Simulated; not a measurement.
# BaZnSO: a O atom hops into a vacancy

One O atom is taken out of a 2×1×1 supercell of BaZnSO. How high is the barrier for its neighbour O7, 2.99 Å away, to move into the hole? The program relaxes both ends, then the band.

Program: an electronic-structure code. Level of theory: DFT PBE, plane waves, PAW, scalar-relativistic, no spin polarisation. These are calculated values, not measurements.

## (1) The starting structure

The cell holds 15 atoms (Ba4O3S4Zn4): a = 7.905 Å, b = 6.709 Å, c = 6.103 Å, α = 90.00°, β = 90.00°, γ = 72.87°.

The empty site lies at (0.01, 0.03, -3.02) Å, and O7 starts at (0.02, 0.02, -0.03) Å. All atoms were shaken by about 0.02 Å to break the symmetry.

Structure file:

```xyz
15
Lattice="7.9047 0.0000 0.0000 1.9762 -6.4116 0.0000 0.0000 0.0000 -6.1028" Properties=species:S:1:pos:R:3 pbc="T T T"
Ba    1.9992   -1.3704   -4.6203
Ba    3.9398   -5.0401   -1.5219
Zn    1.9972   -5.1791   -4.5825
Zn    3.9781   -1.2777   -1.5427
S     3.9609   -3.9165   -4.5979
S     2.0114   -2.4641   -1.5394
O     0.0165    0.0161   -0.0258
Ba    5.9232   -1.3715   -4.6121
Ba    7.9158   -5.0389   -1.5373
Zn    5.8841   -5.1539   -4.5439
Zn    7.8814   -1.2648   -1.4843
S     7.9192   -3.9261   -4.5941
S     5.9472   -2.5213   -1.4706
O     3.9473   -0.0311    0.0199
O     3.9403    0.0064   -3.0679
```

## (2) The band

crystal.atoms is the first end and neb.final_atoms the second, which differs in O7 alone.

File input.yaml:

```yaml
crystal:
  lattice:
    - [7.904742, 3.1e-07, 0.0]
    - [1.97618575, -6.41159192, 0.0]
    - [0.0, 0.0, -6.102787]
  atoms:
    - { symbol: Ba, position: [0.19948119, 0.21373109, 0.75707241] }
    - { symbol: Ba, position: [0.30188506, 0.78609109, 0.24936982] }
    - { symbol: Zn, position: [0.05071442, 0.80777602, 0.75088866] }
    - { symbol: Zn, position: [0.45343718, 0.19927817, 0.25278038] }
    - { symbol: S, position: [0.34837051, 0.61084406, 0.7534045] }
    - { symbol: S, position: [0.15837859, 0.38432022, 0.25223936] }
    - { symbol: O, position: [0.00271369, -0.00250972, 0.00423098] }
    - { symbol: Ba, position: [0.69584233, 0.21391443, 0.75573458] }
    - { symbol: Ba, position: [0.80491689, 0.78590308, 0.25190373] }
    - { symbol: Zn, position: [0.54341083, 0.80384854, 0.74456415] }
    - { symbol: Zn, position: [0.94773272, 0.19726378, 0.24322016] }
    - { symbol: S, position: [0.84874019, 0.61235183, 0.75278009] }
    - { symbol: S, position: [0.65404566, 0.39323976, 0.24096951] }
    - { symbol: O, position: [0.49814617, 0.00485627, -0.00326376] }
    - { symbol: O, position: [0.49872008, -0.000994, 0.50270543] }
kpoints:
  mp_grid: { grid: [2, 2, 2] }
magnetization:
  spin_polarized: false
scf:
  occupations: { method: cold, width: 0.15 }
hamiltonian:
  pseudopotentials: { kind: paw }
  xc: pbe
basis:
  ecutwfc: 420
neb:
  images: 5
  relax_end_points: true
  climbing: true
  f_tol: 0.05
  max_iterations: 40
  order_check: false
  final_atoms:
    - { symbol: Ba, position: [0.19948119, 0.21373109, 0.75707241] }
    - { symbol: Ba, position: [0.30188506, 0.78609109, 0.24936982] }
    - { symbol: Zn, position: [0.05071442, 0.80777602, 0.75088866] }
    - { symbol: Zn, position: [0.45343718, 0.19927817, 0.25278038] }
    - { symbol: S, position: [0.34837051, 0.61084406, 0.7534045] }
    - { symbol: S, position: [0.15837859, 0.38432022, 0.25223936] }
    - { symbol: O, position: [0.00196656, -0.00475816, 0.49445951] }
    - { symbol: Ba, position: [0.69584233, 0.21391443, 0.75573458] }
    - { symbol: Ba, position: [0.80491689, 0.78590308, 0.25190373] }
    - { symbol: Zn, position: [0.54341083, 0.80384854, 0.74456415] }
    - { symbol: Zn, position: [0.94773272, 0.19726378, 0.24322016] }
    - { symbol: S, position: [0.84874019, 0.61235183, 0.75278009] }
    - { symbol: S, position: [0.65404566, 0.39323976, 0.24096951] }
    - { symbol: O, position: [0.49814617, 0.00485627, -0.00326376] }
    - { symbol: O, position: [0.49872008, -0.000994, 0.50270543] }
```

Started as:

```
> dft run input.yaml --threads 4 --pin off --max-ram 8192MiB --backend cpu --events-out ev --progress --plain --runs-dir out
```

Output, cut to the lines that bear on the results:

```text
Warning: neb: disabling space-group detection — the band's intermediate images generally break the endpoint symmetry, so no spatial operation reduces the k-mesh or symmetrises the density, except that a semilocal band can use its path's symmetry ahead of convergence; time reversal is [...]
Warning: RAYON_NUM_THREADS=4 ignored (pool sized by the plan → 4); use --threads N
[...]
Pseudopotentials: kind: paw
Pseudopotential: Ba, paw, valence charge 10, recommended cutoff 420 eV (normal), Ba.paw
Pseudopotential: Zn, paw, valence charge 12, recommended cutoff 420 eV (normal), Zn.paw
Pseudopotential: S, paw, valence charge 6, recommended cutoff 420 eV (normal), S.paw
Pseudopotential: O, paw, valence charge 6, recommended cutoff 420 eV (normal), O.paw
Functional definition: PBE
[...]
parallel-image band execution: 4 concurrent image workers
NEB image 0
Crystal: 15 atoms, lattice volume = 309.301 Å³
Basis set: ecut = 420 eV, 6059 PW (Γ), exchange–correlation on 108×90×90 points (8 copies of the dense FFT grid, shifted against one another)
Bands: 80, of which v1, the nominal top of the filled ones, is band 65 counted from 1 (64 counted from 0)
Symmetry: 1 space group operations
k-points: 8
[...]
SCF iter   1: F=—  HF=-42401.270869 eV  |F-HF|=—  |Δ(HF+E_count)|=         —  Δρ=2.85e-3  dr2=4.37e-2  ethr=1.77e-3  ⟨swp⟩=10.4  Hψ=3377  notcnv=0
[...]
SCF iter  14: F=-42401.345713 eV  HF=-42401.345713 eV  |F-HF|=3.40e-8  |Δ(HF+E_count)|=   4.22e-8  S|Δr|=   1.77e-9  Δρ=3.62e-6  dr2=3.43e-8  ethr=5.79e-11  ⟨swp⟩=4.0  Hψ=2200  notcnv=0
[...]
NSCF: frozen V_eff on 8 k-points
[...]
      2    1.2220      0.948537                          2.748e-2
  *   3    1.8330      1.343391                          4.435e-2
      4    2.4442      0.948327                          2.639e-2
      5    3.0555      0.236860                          2.108e-2
      6    3.6667      0.000056                                 —
  climbing-image geometry (image 3):
  cell:  # Å, volume = 309.3013 Å³
    - [7.904742, 3.1e-7, 0.0]
    - [1.97618575, -6.41159192, 0.0]
    - [0.0, 0.0, -6.102787]
  atoms:
    - { symbol: Ba, position: [0.20827834660609673, 0.24230715446349857, 0.7502846711666395] }
    - { symbol: Ba, position: [0.3359542219595326, 0.7605062801080058, 0.2501893042196484] }
    - { symbol: Zn, position: [0.025723903583162372, 0.8730861028096953, 0.7501505598193624] }
    - { symbol: Zn, position: [0.44852414157884707, 0.19047120751428853, 0.250262834674604] }
    - { symbol: S, position: [0.33646126944638444, 0.6350704761439644, 0.7502284942613975] }
    - { symbol: S, position: [0.15289909535020785, 0.3883599812994774, 0.2502702257706243] }
    - { symbol: O, position: [0.027715077307365305, -0.08544918695200615, 0.25027630885442087] }
    - { symbol: Ba, position: [0.6639075961570555, 0.23967362597127298, 0.7502437803940566] }
    - { symbol: Ba, position: [0.7923689615445735, 0.7654985109955392, 0.25015063340814736] }
    - { symbol: Zn, position: [0.5529185765741178, 0.8014074933024989, 0.7502475903473903] }
    - { symbol: Zn, position: [0.9587705378539813, 0.19964490070585966, 0.25033659499884203] }
    - { symbol: S, position: [0.8472289164447585, 0.6127585493510472, 0.7502180098665185] }
    - { symbol: S, position: [0.6629783225662726, 0.3667382540263038, 0.2502205892723826] }
    - { symbol: O, position: [0.4962103338886162, 0.00928973472438012, -0.006625456586063819] }
    - { symbol: O, position: [0.49622264413902945, 0.009427315536175086, 0.5072601245320313] }
```

Run time: 12 min. Hardware: 4 threads of Arm Neoverse N1, shared host; peak memory 1.8 GiB.

## (3) Images and barrier

Images 0 and 6 are the ends. Energies count from image 0; the path length is the program's own measure over all atoms.

| image | path (Å) | energy (eV) | O7 x y z (Å) | band force (eV/Å) |
| --- | --- | --- | --- | --- |
| 0 | 0.000 | 0.0000 | 0.01 0.00 0.00 | - |
| 1 | 0.611 | 0.2370 | 0.04 0.32 -0.41 | 0.022 |
| 2 | 1.222 | 0.9485 | 0.05 0.49 -0.94 | 0.027 |
| 3* | 1.833 | 1.3434 | 0.05 0.55 -1.53 | 0.044 |
| 4 | 2.444 | 0.9483 | 0.05 0.49 -2.12 | 0.026 |
| 5 | 3.055 | 0.2369 | 0.04 0.32 -2.65 | 0.021 |
| 6 | 3.667 | 0.0001 | 0.00 0.00 -3.05 | - |

The star marks the climbing image.

image, energy (eV) and a bar:
```
        0      0.000 
        1      0.237 #####
        2      0.949 #####################
        3      1.343 ##############################
        4      0.948 #####################
        5      0.237 #####
        6      0.000
```

How the highest energy settled:

```csv
iteration,highest image above image 0 (eV),largest band force (eV/Å)
1,41.3787,187.371
2,8.5714,42.396
3,5.1802,25.118
4,2.8412,12.167
5,1.8139,5.338
6,1.4746,2.178
7,1.3645,0.590
8,1.9923,1.802
9,1.4665,0.800
10,1.3512,0.226
11,1.3434,0.044
```

Positions of all images (Å):

```xyz
15
Lattice="7.905 0.000 0.000 1.976 -6.412 0.000 0.000 0.000 -6.103" Properties=species:S:1:pos:R:3 pbc="T T T" image=0 dE=0.0000
Ba    2.027   -1.473   -4.725
Ba    4.025   -4.955   -1.410
Zn    1.971   -5.446   -4.253
Zn    3.947   -1.277   -1.588
S     3.916   -4.008   -4.505
S     1.935   -2.429   -1.629
O     0.006   -0.003   -0.005
Ba    5.865   -1.465   -4.699
Ba    7.863   -4.948   -1.386
Zn    5.942   -5.143   -4.522
Zn    7.919   -0.974   -1.857
S     7.955   -3.992   -4.482
S     5.975   -2.412   -1.604
O     3.957   -0.006   -0.002
O     3.958   -0.002   -3.053
15
Lattice="7.905 0.000 0.000 1.976 -6.412 0.000 0.000 0.000 -6.103" Properties=species:S:1:pos:R:3 pbc="T T T" image=1 dE=0.2370
Ba    2.084   -1.524   -4.650
Ba    4.041   -4.940   -1.483
Zn    1.954   -5.510   -4.445
Zn    3.940   -1.256   -1.534
S     3.921   -4.031   -4.544
S     1.947   -2.446   -1.571
O     0.036    0.324   -0.406
Ba    5.784   -1.516   -4.616
Ba    7.861   -4.947   -1.477
Zn    5.949   -5.151   -4.542
Zn    7.936   -1.074   -1.816
S     7.937   -3.977   -4.546
S     5.976   -2.386   -1.539
O     3.946   -0.037    0.031
O     3.948   -0.061   -3.082
15
Lattice="7.905 0.000 0.000 1.976 -6.412 0.000 0.000 0.000 -6.103" Properties=species:S:1:pos:R:3 pbc="T T T" image=2 dE=0.9485
Ba    2.116   -1.549   -4.608
Ba    4.114   -4.902   -1.522
Zn    1.937   -5.565   -4.499
Zn    3.928   -1.233   -1.521
S     3.918   -4.051   -4.575
S     1.967   -2.474   -1.550
O     0.046    0.492   -0.937
Ba    5.741   -1.531   -4.593
Ba    7.809   -4.927   -1.525
Zn    5.952   -5.144   -4.561
Zn    7.959   -1.224   -1.665
S     7.918   -3.944   -4.583
S     5.968   -2.363   -1.531
O     3.942   -0.050    0.042
O     3.942   -0.064   -3.090
15
Lattice="7.905 0.000 0.000 1.976 -6.412 0.000 0.000 0.000 -6.103" Properties=species:S:1:pos:R:3 pbc="T T T" image=3 dE=1.3434
Ba    2.125   -1.554   -4.579
Ba    4.159   -4.876   -1.527
Zn    1.929   -5.598   -4.578
Zn    3.922   -1.221   -1.527
S     3.915   -4.072   -4.578
S     1.976   -2.490   -1.527
O     0.050    0.548   -1.527
Ba    5.722   -1.537   -4.579
Ba    7.776   -4.908   -1.527
Zn    5.954   -5.138   -4.579
Zn    7.973   -1.280   -1.528
S     7.908   -3.929   -4.578
S     5.965   -2.351   -1.527
O     3.941   -0.060    0.040
O     3.941   -0.060   -3.096
15
Lattice="7.905 0.000 0.000 1.976 -6.412 0.000 0.000 0.000 -6.103" Properties=species:S:1:pos:R:3 pbc="T T T" image=4 dE=0.9483
Ba    2.116   -1.549   -4.550
Ba    4.113   -4.902   -1.532
Zn    1.937   -5.564   -4.657
Zn    3.927   -1.233   -1.533
S     3.918   -4.051   -4.581
S     1.967   -2.473   -1.505
O     0.046    0.493   -2.118
Ba    5.741   -1.531   -4.565
Ba    7.809   -4.927   -1.529
Zn    5.952   -5.143   -4.596
Zn    7.959   -1.224   -1.390
S     7.918   -3.944   -4.573
S     5.968   -2.362   -1.523
O     3.941   -0.064    0.035
O     3.942   -0.050   -3.097
15
Lattice="7.905 0.000 0.000 1.976 -6.412 0.000 0.000 0.000 -6.103" Properties=species:S:1:pos:R:3 pbc="T T T" image=5 dE=0.2369
Ba    2.084   -1.523   -4.508
Ba    4.040   -4.939   -1.571
Zn    1.954   -5.509   -4.712
Zn    3.939   -1.256   -1.520
S     3.921   -4.030   -4.613
S     1.946   -2.445   -1.484
O     0.035    0.325   -2.649
Ba    5.784   -1.515   -4.541
Ba    7.861   -4.946   -1.578
Zn    5.948   -5.150   -4.615
Zn    7.936   -1.074   -1.239
S     7.937   -3.976   -4.611
S     5.976   -2.386   -1.515
O     3.948   -0.060    0.028
O     3.946   -0.036   -3.085
15
Lattice="7.905 0.000 0.000 1.976 -6.412 0.000 0.000 0.000 -6.103" Properties=species:S:1:pos:R:3 pbc="T T T" image=6 dE=0.0001
Ba    2.026   -1.472   -4.434
Ba    4.025   -4.954   -1.646
Zn    1.970   -5.446   -4.905
Zn    3.949   -1.276   -1.466
S     3.914   -4.007   -4.656
S     1.935   -2.426   -1.429
O     0.005   -0.001   -3.051
Ba    5.863   -1.464   -4.458
Ba    7.865   -4.945   -1.670
Zn    5.940   -5.143   -4.634
Zn    7.919   -0.971   -1.199
S     7.953   -3.991   -4.676
S     5.976   -2.411   -1.449
O     3.958   -0.011    0.008
O     3.955    0.001   -3.047
```

## (4) Results

| quantity | value |
| --- | --- |
| relaxation of the ends | 0.521 eV lower, moves up to 0.47 Å; 0.470 eV lower, moves up to 0.42 Å |
| barrier forwards | 1.34 eV |
| barrier backwards | 1.34 eV |
| second end relative to first | 0.000 eV |
| highest image | 3 of 0 to 6, climbing |
| band iterations | 11 |

Along this path the system climbs 1.34 eV from the first end (52 kT at 300 K), which at an assumed attempt frequency of 10^13 s⁻¹ means a rate near 10^-10 s⁻¹. Both ends agree in energy to 1 meV. The input switches the test of curvatures off, so the top was not shown to be a first-order saddle. The top still moved by 8 meV in the last iteration, which bounds the digits to trust. The cell of 15 atoms is small, so the barrier is not converged with size. The vacancy is neutral; charged ones, often the stable form in such a crystal, weren't run, and their barriers can differ. The k-mesh is coarse for this cell.
